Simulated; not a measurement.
# KRb2ScF6: the band gap up the ladder of functionals

An exercise on one series of results from a longer session: the logs are not shown, and one member is left open.

Program: an electronic-structure code. PAW datasets, plane waves. No spin polarisation and no zero-point or thermal motion.

## The cell

The cell was relaxed beforehand with r2SCAN.

It is tetragonal, I4/m (No. 87); a = 6.298 Å, c = 9.147 Å in the conventional setting, 18.14 Å³ an atom. Near K stand 6 F at 2.55 Å; near Rb stand 8 F at 2.87–3.16 Å; near Sc stand 6 F at 2.02 Å; near F stand 1 Sc at 2.02 Å and 1 K at 2.55 Å; near F stand 1 Sc at 2.02 Å and 1 K at 2.55 Å and 2 Rb at 2.87 Å.

Structure file:

```
K Rb Sc F
1.0
    -3.14880    3.14880    4.57373
     3.14880   -3.14880    4.57373
     3.14880    3.14880   -4.57373
K Rb Sc F
1 2 1 6
Direct
  0.50000 0.50000 0.00000
  0.25000 0.75000 0.50000
  0.75000 0.25000 0.50000
  0.00000 0.00000 0.00000
  0.22110 0.22110 0.00000
  0.77890 0.77890 0.00000
  0.27620 0.16205 0.43825
  0.16205 0.72380 0.88586
  0.72380 0.83795 0.56175
  0.83795 0.27620 0.11414
```

The first run:

The input, input.yaml:

```yaml
crystal:
  lattice:
    - [-3.148797418, 3.148797418, 4.5737274374]
    - [3.148797418, -3.148797418, 4.5737274374]
    - [3.148797418, 3.148797418, -4.5737274374]
  atoms:
    - { symbol: K, position: [0.5, 0.5, 0.0] }
    - { symbol: Rb, position: [0.25, 0.75, 0.5] }
    - { symbol: Rb, position: [0.75, 0.25, 0.5] }
    - { symbol: Sc, position: [0.0, 0.0, 0.0] }
    - { symbol: F, position: [0.2211048565, 0.2211048565, 0.0] }
    - { symbol: F, position: [0.7788951435, 0.7788951435, 0.0] }
    - { symbol: F, position: [0.2761977762, 0.1620549377, 0.4382527139] }
    - { symbol: F, position: [0.1620549377, 0.7238022238, 0.8858571615] }
    - { symbol: F, position: [0.7238022238, 0.8379450623, 0.5617472861] }
    - { symbol: F, position: [0.8379450623, 0.2761977762, 0.1141428385] }
kpoints:
  mp_grid: { grid: [6, 6, 6] }
  band_path:
    path:
      - [[0.0, 0.0, 0.0], [3.928489440059e-18, -3.928489440059e-18, 0.5], [0.25, 0.25, 0.25], [-1.755783226251e-18, 0.5, 1.755783226251e-18], [0.0, 0.0, 0.0], [0.5, 0.5, -0.5], [0.3684919617693, 0.6315080382307, -0.3684919617693]]
      - [[-0.3684919617693, 0.3684919617693, 0.3684919617693], [0.0, 0.0, 0.0]]
      - [[3.928489440059e-18, -3.928489440059e-18, 0.5], [-0.2369839235387, 0.2369839235387, 0.5]]
      - [[0.5, 0.5, -0.2369839235387], [0.5, 0.5, -0.5]]
    npoints: 10
hamiltonian:
  xc: pbe
scf:
  occupations: { method: fermi_dirac, width: 0.02 }
  n_extra_bands: 6
output:
  forces: true
  stress: true
  eigenvalues: true
  write_density: true
  write_potential: true
  elf: true
  volumetric_format: npy
```

Launch:

```bash
$ dft run input.yaml --threads 2 --pin off --max-ram 29491MiB --backend cpu --events-out ev --progress --plain --runs-dir out
```

Steps of the session up to this table: PBE band path; r2SCAN at the same geometry; Single point with HSE06; PBE+SOC at the same geometry; PBE0 at the same geometry.

One of the session's tables, all rows but one given; the rest of the session is left out.

```
  level  gap (eV)
    PBE      6.77
 r2SCAN      7.55
  HSE06      8.82
PBE+SOC      6.77
   PBE0         ?
```

**Question.** Estimate the row for PBE0.

The run gave: gap (eV): 9.59. In the column «gap (eV)» it is the highest.

Meshes: PBE 6×6×6, r2SCAN 6×6×6, HSE06 4×4×4, PBE+SOC 6×6×6, PBE0 4×4×4

In words: The gap runs from 6.77 eV (PBE+SOC) to 9.59 eV (PBE0). Against HSE06, PBE is short by 2.05 eV, at 77 % of it, and r2SCAN 86 %. PBE0 lies 0.77 eV above HSE06, which differs from it by screening the long-range exchange.

To keep in mind: Warnings in the runs' records: stress exchange threshold loose, stress scf threshold loose.

Time and hardware: 5 timed runs behind this (inputs of 10 atoms) needed 13 to 99 s of wall time each (median 17 s), on 2 threads of AMD EPYC 7R13 (Zen 3), plus one NVIDIA H100 GPU for 3 of the runs. Among them: PBE band structure, 13 s on 2 threads; r2SCAN single point, 17 s on 2 threads; PBE0 single point, 87 s on one NVIDIA H100 GPU, with 2 threads; HSE06 single point, 99 s on one NVIDIA H100 GPU, with 2 threads. The times give a sense of scale, and aren't a controlled comparison. The hosts were shared, so the times are rough. The program was a development build.
